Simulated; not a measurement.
# ZrIr: the crystal squeezed far

Aim: compress ZrIr step by step, far beyond the usual range, and follow pressure and electronic structure. The runs shown use LAPW and crystal datasets. Companion runs by PAW are cited. Its runs: the reference run (LAPW); volume scaled by 1 (crystal datasets); volume scaled by 0.8 (LAPW); volume scaled by 0.7 (LAPW); volume scaled by 0.6 (LAPW and crystal datasets).

Computed with an electronic-structure code (DFT PBE, with the methods named in each step, unless a step's input says otherwise).

2 further runs of the same task are left out: 2 that didn't finish.

**1. The starting structure**

It takes space group Pm-3m (No. 221, cubic). Conventional cell: a = 3.317 Å, b = 3.317 Å, c = 3.317 Å, α = 90.00°, β = 90.00°, γ = 90.00°. Zr (site symmetry m-3m) has 8 Ir at 2.87 Å as nearest neighbours. Ir (site symmetry m-3m) has 8 Zr at 2.87 Å as nearest neighbours.

Structure file:

```
Zr Ir
1.0
     3.31733    0.00000    0.00000
     0.00000    3.31733    0.00000
     0.00000    0.00000    3.31733
Zr Ir
1 1
Direct
  0.50000 0.50000 0.50000
  0.00000 0.00000 0.00000
```

Whether this phase is the stable one at these pressures isn't tested.

Atoms are numbered in the order of the input: Zr1, Ir2.

**2. The reference volume, LAPW**

The input, input.yaml:

```yaml
crystal:
  lattice:
    - [3.31733, 0.0, 0.0]
    - [0.0, 3.31733, 0.0]
    - [0.0, 0.0, 3.31733]
  atoms:
    - { symbol: Zr, position: [0.5, 0.5, 0.5] }
    - { symbol: Ir, position: [0.0, 0.0, 0.0] }
kpoints:
  mp_grid: { grid: [11, 11, 11] }
  band_path:
    path:
      - [0.0, 0.0, 0.0]
      - [0.0, 0.5, 0.0]
      - [0.5, 0.5, 0.0]
      - [0.0, 0.0, 0.0]
      - [0.5, 0.5, 0.5]
      - [0.0, 0.5, 0.0]
      - [0.5, 0.5, 0.5]
      - [0.5, 0.5, 0.0]
    npoints: 14
scf:
  occupations: { method: fermi_dirac, width: 0.05 }
hamiltonian:
  xc: pbe
  pseudopotentials: { kind: all_electron, lapw: { basis_error: 0.001 } }
output:
  forces: true
  stress: true
  eigenvalues: true
  populations: true
```

Started as:

```
$ dft run input.yaml --threads 1 --pin off --max-ram 2048MiB --backend cpu --events-out ev --progress --plain --runs-dir out
```

What it wrote, shortened:

```text
Zr: projections on atomic orbitals take those of the free atom 1s2 2s2 2p6 3s2 3p6 3d10 4s2 4p6 4d2 5s2, of charge +0.00 (hamiltonian.pseudopotentials.projection_atoms)
Ir: projections on atomic orbitals take those of the free atom 1s2 2s2 2p6 3s2 3p6 3d10 4s2 4p6 4d10 4f14 5s2 5p6 5d7 6s2, of charge +0.00 (hamiltonian.pseudopotentials.projection_atoms)
LAPW: plane waves up to 7.717 Å⁻¹, error target 1.0e-3 eV per atom; small_component_spin mean_spin; Zr in spheres of 1.386 Å, 28 of its electrons in bands, Dirac shells []; Ir in spheres of 1.487 Å, 41 of its electrons in bands, Dirac shells []
[...]
Pseudopotentials: kind: all_electron
Pseudopotential: Zr, LAPW, valence charge 28, Koelling and Harmon's equation, gaussian nucleus
Pseudopotential: Ir, LAPW, valence charge 41, Koelling and Harmon's equation, gaussian nucleus
Functional definition: PBE
[...]
Crystal: 2 atoms, lattice volume = 36.506 Å³
Basis set: ecut = 226.890999154449 eV, 257 PW (Γ), exchange–correlation at level 2
Bands: 42, of which v1, the nominal top of the filled ones, is band 35 counted from 1 (34 counted from 0)
Symmetry: 48 space group operations
Space group: Pm-3m (ITA 221), of the structure as read, at distance tolerance 3.3e-5 Å
k-points: 56 of 1331
[...]
SCF iter   1: F=—  HF=-582955.046749 eV  |F-HF|=—  |Δ(HF+E_count)|=         —  Δρ=3.93e-2  dr2=1.16e0  ethr=1.69e-3  ⟨swp⟩=2.0  Hψ=14352  notcnv=0
[...]
the basis was enlarged: its passes take 224.5 KiB over the memory plan, 1 of 1 planned eigensolver slots
[...]
SCF iter  12: F=-582954.659700 eV  HF=-582954.659700 eV  |F-HF|=5.36e-9  |Δ(HF+E_count)|=   1.57e-8  Δρ=2.02e-6  dr2=2.21e-9  ethr=9.53e-11  ⟨swp⟩=2.0  Hψ=6995  notcnv=0
[...]
NSCF: frozen V_eff on 99 k-points
SCF converged after 12 iterations
Free energy (F): -582954.659700 eV
[...]
E sigma→0 (E₀):  -582954.650948 eV
Entropy (-TS):   -0.017504 eV (-8.752 meV/atom)
Fermi energy:    22.551895 eV
[...]
--- Forces (eV/Å), atoms counted from 1 ---
  atom   1  Zr     0.00000000    -0.00000000    -0.00000000
  atom   2  Ir    -0.00000000     0.00000000     0.00000000
[...]
--- Stress (GPa, compression-positive) ---
       -1.665872      -0.000000       0.000000
       -0.000000      -1.665872       0.000000
        0.000000       0.000000      -1.665872
  P = ⅓ Tr σ = -1.6659 GPa (-16.659 kbar)
--- Band table (eV; the first three rows and the last of 56) ---
[...]
--- Löwdin populations: 2 sites ---
  site symbol       q [e]
     0     Zr     39.8335
     1     Ir     76.9384
  spilling = 0.001950 (of n_electrons = 117.000000)
```

Wall time 21 s (1 thread of AMD EPYC 9R14 (Zen 4), shared host); peak memory 0.44 GiB.

Read from it: pressure -1.67 GPa; no gap.

Levels at the path's labelled points, in eV from the Fermi level:

```csv
point,band 32,band 33,band 34,band 35,band 36,band 37,band 38
Γ,-2.29,-2.29,-2.29,1.37,1.37,4.26,4.26
X,-2.42,-2.42,-1.62,-1.27,-0.07,0.60,0.60
M,-3.70,-0.60,-0.37,0.70,0.70,2.00,4.39
Γ,-2.29,-2.29,-2.29,1.37,1.37,4.26,4.26
R,-2.36,-2.36,-2.36,-0.52,-0.52,2.84,4.54
X,-2.42,-2.42,-1.62,-1.27,-0.07,0.60,0.60
R,-2.36,-2.36,-2.36,-0.52,-0.52,2.84,4.54
M,-3.70,-0.60,-0.37,0.70,0.70,2.00,4.39
```

**3. Volume scaled by 1, crystal datasets**

The input, input.yaml:

```yaml
crystal:
  lattice:
    - [3.31733, 0.0, 0.0]
    - [0.0, 3.31733, 0.0]
    - [0.0, 0.0, 3.31733]
  atoms:
    - { symbol: Zr, position: [0.5, 0.5, 0.5] }
    - { symbol: Ir, position: [0.0, 0.0, 0.0] }
kpoints:
  mp_grid: { grid: [11, 11, 11] }
scf:
  occupations: { method: fermi_dirac, width: 0.05 }
hamiltonian:
  xc: pbe
  pseudopotentials: { kind: all_electron, datasets: crystal }
output:
  forces: true
  stress: true
  eigenvalues: true
  efg: { contact_densities: true }
```

Started as:

```
$ dft run input.yaml --threads 1 --pin off --max-ram 2048MiB --backend cpu --events-out ev --progress --plain --runs-dir out
```

What it wrote, shortened:

```text
[...]
band count auto-derived: 21 (N_el = 29.0; filled up to band 15; 19 by the electrons, moments and atoms)
Zr, Ir: output.efg is read without spin–orbit coupling, which moves field gradients at and beside such atoms by some per cent and up to a factor of two; PAW files take it under magnetization.noncollinear and magnetization.spin_orbit
[...]
Pseudopotentials: kind: all_electron
Pseudopotential: Zr, paw, valence charge 12, recommended cutoff 260 eV (normal), Koelling and Harmon's equation, gaussian nucleus
Pseudopotential: Ir, paw, valence charge 17, recommended cutoff 260 eV (normal), Koelling and Harmon's equation, gaussian nucleus
Functional definition: PBE
[...]
Crystal: 2 atoms, lattice volume = 36.506 Å³
Basis set: ecut = 260 eV, 365 PW (Γ), exchange–correlation on 36×36×36 points (8 copies of the dense FFT grid, shifted against one another)
[...]
  atom   1  Zr     0.00000000     0.00000000     0.00000000
  atom   2  Ir    -0.00000000    -0.00000000     0.00000000
[...]
--- Stress (GPa, compression-positive) ---
       -1.662733       0.000000       0.000000
        0.000000      -1.662733       0.000000
        0.000000       0.000000      -1.662733
  P = ⅓ Tr σ = -1.6627 GPa (-16.627 kbar)
--- PAW observables at the nuclei: V_zz in 10²¹ V/m², potentials from the cell's mean, atoms counted from 1 ---
  atom   1  Zr V_zz =    -0.000000   η = 0.0000   by run symmetry: forbidden
            electrostatic potential = -5934.479953 V   contact ρ = 490599.066723 e/Å³
  atom   2  Ir V_zz =    -0.000000   η = 0.0000   by run symmetry: forbidden
            electrostatic potential = -15789.463597 V   contact ρ = 11160069.222215 e/Å³
--- Band table (eV; the first three rows and the last of 56) ---
  k-point 0: bands = ["-69.5163", "-26.7882", "-26.3918", "-26.3918", "-26.3918", "-4.6389", "-4.6389", "-4.6389", "14.4803", "17.3149", "17.3149", "20.2613", "20.2613", "20.2613", "23.9211", "23.9211", "26.8159", "26.8159", "26.8159"]
[...]
```

It took 5.8 s on 1 thread of AMD EPYC 9R14 (Zen 4), shared host; peak memory 0.52 GiB.

In short: pressure -1.66 GPa; no gap.

**4. Volume scaled by 0.8, LAPW**

The input, input.yaml:

```yaml
crystal:
  lattice:
    - [3.0795363771, 0.0, 0.0]
    - [0.0, 3.0795363771, 0.0]
    - [0.0, 0.0, 3.0795363771]
  atoms:
    - { symbol: Zr, position: [0.5, 0.5, 0.5] }
    - { symbol: Ir, position: [0.0, 0.0, 0.0] }
kpoints:
  mp_grid: { grid: [11, 11, 11] }
  band_path:
    path:
      - [0.0, 0.0, 0.0]
      - [0.0, 0.5, 0.0]
      - [0.5, 0.5, 0.0]
      - [0.0, 0.0, 0.0]
      - [0.5, 0.5, 0.5]
      - [0.0, 0.5, 0.0]
      - [0.5, 0.5, 0.5]
      - [0.5, 0.5, 0.0]
    npoints: 6
scf:
  occupations: { method: fermi_dirac, width: 0.05 }
hamiltonian:
  xc: pbe
  pseudopotentials: { kind: all_electron, lapw: { basis_error: 0.001 } }
output:
  forces: true
  stress: true
  eigenvalues: true
  populations: true
```

Started as:

```
$ dft run input.yaml --threads 1 --pin off --max-ram 2048MiB --backend cpu --events-out ev --progress --plain --runs-dir out
```

What it wrote, shortened:

```text
Zr: projections on atomic orbitals take those of the free atom 1s2 2s2 2p6 3s2 3p6 3d10 4s2 4p6 4d2 5s2, of charge +0.00 (hamiltonian.pseudopotentials.projection_atoms)
Ir: projections on atomic orbitals take those of the free atom 1s2 2s2 2p6 3s2 3p6 3d10 4s2 4p6 4d10 4f14 5s2 5p6 5d7 6s2, of charge +0.00 (hamiltonian.pseudopotentials.projection_atoms)
LAPW: plane waves up to 8.357 Å⁻¹, error target 1.0e-3 eV per atom; small_component_spin mean_spin; Zr in spheres of 1.275 Å, 30 of its electrons in bands, Dirac shells []; Ir in spheres of 1.392 Å, 41 of its electrons in bands, Dirac shells []
[...]
Pseudopotentials: kind: all_electron
Pseudopotential: Zr, LAPW, valence charge 30, Koelling and Harmon's equation, gaussian nucleus
Pseudopotential: Ir, LAPW, valence charge 41, Koelling and Harmon's equation, gaussian nucleus
Functional definition: PBE
[...]
SCF iter  10: F=-582953.519537 eV  HF=-582953.519537 eV  |F-HF|=1.16e-9  |Δ(HF+E_count)|=   1.06e-8  Δρ=9.15e-6  dr2=2.09e-8  ethr=2.78e-10  ⟨swp⟩=2.0  Hψ=7143  notcnv=0
[...]
NSCF: frozen V_eff on 43 k-points
SCF converged after 10 iterations
Free energy (F): -582953.519537 eV
[...]
E sigma→0 (E₀):  -582953.510449 eV
Entropy (-TS):   -0.018175 eV (-9.087 meV/atom)
Fermi energy:    29.078291 eV
[...]
--- Forces (eV/Å), atoms counted from 1 ---
  atom   1  Zr    -0.00000000     0.00000000    -0.00000000
  atom   2  Ir    -0.00000000     0.00000000     0.00000000
[...]
--- Stress (GPa, compression-positive) ---
       62.994857       0.000000      -0.000000
        0.000000      62.994857       0.000000
       -0.000000       0.000000      62.994857
  P = ⅓ Tr σ = 62.9949 GPa (629.949 kbar)
--- Band table (eV; the first three rows and the last of 56) ---
[...]
--- Löwdin populations: 2 sites ---
  site symbol       q [e]
     0     Zr     40.0275
     1     Ir     76.8006
  spilling = 0.001469 (of n_electrons = 117.000000)
```

Wall time 18 s (1 thread of AMD EPYC 9R14 (Zen 4), shared host); peak memory 0.46 GiB.

Result: pressure 62.99 GPa; no gap.

**5. Volume scaled by 0.7, LAPW**

input.yaml: that of step 4 with these lines changed.

```diff
@@ -2,5 +2,5 @@
   lattice:
-    - [3.0795363771, 0.0, 0.0]
-    - [0.0, 3.0795363771, 0.0]
-    - [0.0, 0.0, 3.0795363771]
+    - [2.9454705821, 0.0, 0.0]
+    - [0.0, 2.9454705821, 0.0]
+    - [0.0, 0.0, 2.9454705821]
   atoms:
```

Started as:

```
$ dft run input.yaml --threads 1 --pin off --max-ram 2048MiB --backend cpu --events-out ev --progress --plain --runs-dir out
```

What it wrote, shortened:

```text
Zr: projections on atomic orbitals take those of the free atom 1s2 2s2 2p6 3s2 3p6 3d10 4s2 4p6 4d2 5s2, of charge +0.00 (hamiltonian.pseudopotentials.projection_atoms)
Ir: projections on atomic orbitals take those of the free atom 1s2 2s2 2p6 3s2 3p6 3d10 4s2 4p6 4d10 4f14 5s2 5p6 5d7 6s2, of charge +0.00 (hamiltonian.pseudopotentials.projection_atoms)
LAPW: plane waves up to 8.761 Å⁻¹, error target 1.0e-3 eV per atom; small_component_spin mean_spin; Zr in spheres of 1.212 Å, 30 of its electrons in bands, Dirac shells []; Ir in spheres of 1.339 Å, 41 of its electrons in bands, Dirac shells []
[...]
Pseudopotentials: kind: all_electron
Pseudopotential: Zr, LAPW, valence charge 30, Koelling and Harmon's equation, gaussian nucleus
Pseudopotential: Ir, LAPW, valence charge 41, Koelling and Harmon's equation, gaussian nucleus
Functional definition: PBE
[...]
SCF iter  10: F=-582951.345649 eV  HF=-582951.345649 eV  |F-HF|=5.82e-10  |Δ(HF+E_count)|=   9.43e-9  Δρ=6.25e-6  dr2=9.33e-9  ethr=2.20e-10  ⟨swp⟩=2.0  Hψ=7108  notcnv=0
[...]
NSCF: frozen V_eff on 43 k-points
SCF converged after 10 iterations
Free energy (F): -582951.345649 eV
[...]
E sigma→0 (E₀):  -582951.339353 eV
Entropy (-TS):   -0.012592 eV (-6.296 meV/atom)
Fermi energy:    33.720495 eV
[...]
--- Forces (eV/Å), atoms counted from 1 ---
  atom   1  Zr    -0.00000000     0.00000000    -0.00000000
  atom   2  Ir    -0.00000000     0.00000000    -0.00000000
[...]
--- Stress (GPa, compression-positive) ---
      135.145868       0.000000       0.000000
        0.000000     135.145868       0.000000
        0.000000       0.000000     135.145868
  P = ⅓ Tr σ = 135.1459 GPa (1351.459 kbar)
--- Band table (eV; the first three rows and the last of 56) ---
[...]
--- Löwdin populations: 2 sites ---
  site symbol       q [e]
     0     Zr     40.1472
     1     Ir     76.7030
  spilling = 0.001280 (of n_electrons = 117.000000)
```

Run time: 18 s. Hardware: 1 thread of AMD EPYC 9R14 (Zen 4), shared host; peak memory 0.46 GiB.

Read from it: pressure 135.15 GPa; no gap.

**6. Volume scaled by 0.6, LAPW**

input.yaml: that of step 5 with these lines changed.

```diff
@@ -2,5 +2,5 @@
   lattice:
-    - [2.9454705821, 0.0, 0.0]
-    - [0.0, 2.9454705821, 0.0]
-    - [0.0, 0.0, 2.9454705821]
+    - [2.7979444836, 0.0, 0.0]
+    - [0.0, 2.7979444836, 0.0]
+    - [0.0, 0.0, 2.7979444836]
   atoms:
```

Started as:

```
$ dft run input.yaml --threads 1 --pin off --max-ram 2048MiB --backend cpu --events-out ev --progress --plain --runs-dir out
```

What it wrote, shortened:

```text
Zr: projections on atomic orbitals take those of the free atom 1s2 2s2 2p6 3s2 3p6 3d10 4s2 4p6 4d2 5s2, of charge +0.00 (hamiltonian.pseudopotentials.projection_atoms)
Ir: projections on atomic orbitals take those of the free atom 1s2 2s2 2p6 3s2 3p6 3d10 4s2 4p6 4d10 4f14 5s2 5p6 5d7 6s2, of charge +0.00 (hamiltonian.pseudopotentials.projection_atoms)
LAPW: plane waves up to 9.261 Å⁻¹, error target 1.0e-3 eV per atom; small_component_spin mean_spin; Zr in spheres of 1.143 Å, 30 of its electrons in bands, Dirac shells []; Ir in spheres of 1.280 Å, 47 of its electrons in bands, Dirac shells []
[...]
Pseudopotentials: kind: all_electron
Pseudopotential: Zr, LAPW, valence charge 30, Koelling and Harmon's equation, gaussian nucleus
Pseudopotential: Ir, LAPW, valence charge 47, Koelling and Harmon's equation, gaussian nucleus
Functional definition: PBE
[...]
SCF iter   9: F=-582946.921408 eV  HF=-582946.921408 eV  |F-HF|=1.40e-9  |Δ(HF+E_count)|=   1.14e-6  Δρ=1.67e-5  dr2=4.17e-8  ethr=6.41e-9  ⟨swp⟩=2.0  Hψ=7721  notcnv=0
[...]
NSCF: frozen V_eff on 43 k-points
SCF converged after 9 iterations
Free energy (F): -582946.921408 eV
[...]
E sigma→0 (E₀):  -582946.915534 eV
Entropy (-TS):   -0.011748 eV (-5.874 meV/atom)
Fermi energy:    39.748017 eV
[...]
--- Forces (eV/Å), atoms counted from 1 ---
  atom   1  Zr    -0.00000000     0.00000000     0.00000000
  atom   2  Ir     0.00000000     0.00000000    -0.00000000
[...]
--- Stress (GPa, compression-positive) ---
      266.793545       0.000000       0.000000
        0.000000     266.793545      -0.000000
        0.000000      -0.000000     266.793545
  P = ⅓ Tr σ = 266.7935 GPa (2667.935 kbar)
--- Band table (eV; the first three rows and the last of 56) ---
[...]
--- Löwdin populations: 2 sites ---
  site symbol       q [e]
     0     Zr     40.2840
     1     Ir     76.5777
  spilling = 0.001183 (of n_electrons = 117.000000)
```

It took 19 s on 1 thread of AMD EPYC 9R14 (Zen 4), shared host; peak memory 0.46 GiB.

Read from it: pressure 266.79 GPa; no gap.

At the corners of the path (eV, zero at the Fermi level):

```csv
point,band 36,band 37,band 38,band 39,band 40,band 41,band 42
Γ,-4.56,-4.56,-4.56,1.68,1.68,7.44,7.44
X,-4.21,-4.17,-4.17,-3.22,-0.06,-0.06,1.20
M,-7.47,-0.96,-0.31,2.97,3.00,3.00,7.23
Γ,-4.56,-4.56,-4.56,1.68,1.68,7.44,7.44
R,-4.47,-4.47,-4.47,-0.76,-0.76,5.98,7.68
X,-4.21,-4.17,-4.17,-3.22,-0.06,-0.06,1.20
R,-4.47,-4.47,-4.47,-0.76,-0.76,5.98,7.68
M,-7.47,-0.96,-0.31,2.97,3.00,3.00,7.23
```

**7. Volume scaled by 0.6, crystal datasets**

The input, input.yaml:

```yaml
crystal:
  lattice:
    - [2.7979444836, 0.0, 0.0]
    - [0.0, 2.7979444836, 0.0]
    - [0.0, 0.0, 2.7979444836]
  atoms:
    - { symbol: Zr, position: [0.5, 0.5, 0.5] }
    - { symbol: Ir, position: [0.0, 0.0, 0.0] }
kpoints:
  mp_grid: { grid: [11, 11, 11] }
scf:
  occupations: { method: fermi_dirac, width: 0.05 }
hamiltonian:
  xc: pbe
  pseudopotentials: { kind: all_electron, datasets: crystal }
output:
  forces: true
  stress: true
  eigenvalues: true
  efg: { contact_densities: true }
```

Started as:

```
$ dft run input.yaml --threads 1 --pin off --max-ram 2048MiB --backend cpu --events-out ev --progress --plain --runs-dir out
```

What it wrote, shortened:

```text
[...]
band count auto-derived: 28 (N_el = 43.0; filled up to band 22; 26 by the electrons, moments and atoms)
Zr, Ir: output.efg is read without spin–orbit coupling, which moves field gradients at and beside such atoms by some per cent and up to a factor of two; PAW files take it under magnetization.noncollinear and magnetization.spin_orbit
[...]
Pseudopotentials: kind: all_electron
Pseudopotential: Zr, paw, valence charge 12, recommended cutoff 520 eV (normal), Koelling and Harmon's equation, gaussian nucleus
Pseudopotential: Ir, paw, valence charge 31, recommended cutoff 520 eV (normal), Koelling and Harmon's equation, gaussian nucleus
Functional definition: PBE
[...]
Crystal: 2 atoms, lattice volume = 21.904 Å³
Basis set: ecut = 520 eV, 619 PW (Γ), exchange–correlation on 48×48×48 points (8 copies of the dense FFT grid, shifted against one another)
[...]
Fermi energy:    39.747997 eV
[...]
  The terms above E_closure are by the made datasets' own strengths, without shells solved beside the bands.
--- Forces (eV/Å), atoms counted from 1 ---
  atom   1  Zr    -0.00000000    -0.00000000     0.00000000
  atom   2  Ir    -0.00000000     0.00000000     0.00000000
[...]
--- Stress (GPa, compression-positive) ---
      266.795412       0.000000       0.000000
        0.000000     266.795412       0.000000
        0.000000       0.000000     266.795412
  P = ⅓ Tr σ = 266.7954 GPa (2667.954 kbar)
--- PAW observables at the nuclei: V_zz in 10²¹ V/m², potentials from the cell's mean, atoms counted from 1 ---
  atom   1  Zr V_zz =    +0.000000   η = 0.0000   by run symmetry: forbidden
            electrostatic potential = -5953.717001 V   contact ρ = 490613.712142 e/Å³
  atom   2  Ir V_zz =    +0.000000   η = 0.0000   by run symmetry: forbidden
            electrostatic potential = -15805.754436 V   contact ρ = 11160335.896447 e/Å³
--- Band table (eV; the first three rows and the last of 56) ---
[... band rows left out ...]
[...]
```

Wall time 9.6 s (1 thread of AMD EPYC 9R14 (Zen 4), shared host); peak memory 0.72 GiB.

This run gives: pressure 266.80 GPa; no gap.

**8. Side by side**

Rows by PAW come from runs of the same series that aren't printed here.

```
          method  volume over the first  volume (Å³/atom)  pressure (GPa)  SCF cycles, all passes
            LAPW                      1            18.253           -1.67                      12
            LAPW                    0.8            14.602           62.99                      10
            LAPW                    0.7            12.777          135.15                      10
            LAPW                    0.6            10.952          266.79                       9
             PAW                      1            18.253           -1.66                       6
             PAW                    0.8            14.602           63.06                       6
             PAW                    0.7            12.777          135.33                       6
             PAW                    0.6            10.952          267.29                       7
crystal datasets                      1            18.253           -1.66                      10
crystal datasets                    0.6            10.952          266.80                      10
```

**9. Summary of results**

| quantity | value |
| --- | --- |
| LAPW pressure at 0.6 of the volume | 266.8 GPa |
| PAW pressure at 0.6 of the volume | 267.3 GPa |
| crystal datasets pressure at 0.6 of the volume | 266.8 GPa |
| fitted bulk modulus at zero pressure (LAPW) | 191 GPa |
| its pressure derivative | 4.06 |

What this shows: At 0.6 of the starting volume LAPW gives 267 GPa. One third-order Birch-Murnaghan curve follows these points (B₀ = 191 GPa, B′ = 4.06, misfit at most 0.38 GPa). A fit over so wide a range leans to the high pressures, so B₀ can be off by several per cent. Where LAPW's pressure is over 3 GPa, PAW's departs from it by at most 0.2 %, at 0.6 of the volume. The ions are at rest, and the electrons smeared by 0.05 eV. Spin-orbit coupling is left out, though the cell holds Ir; in elements this heavy it can shift bands and gaps by tenths of an eV.
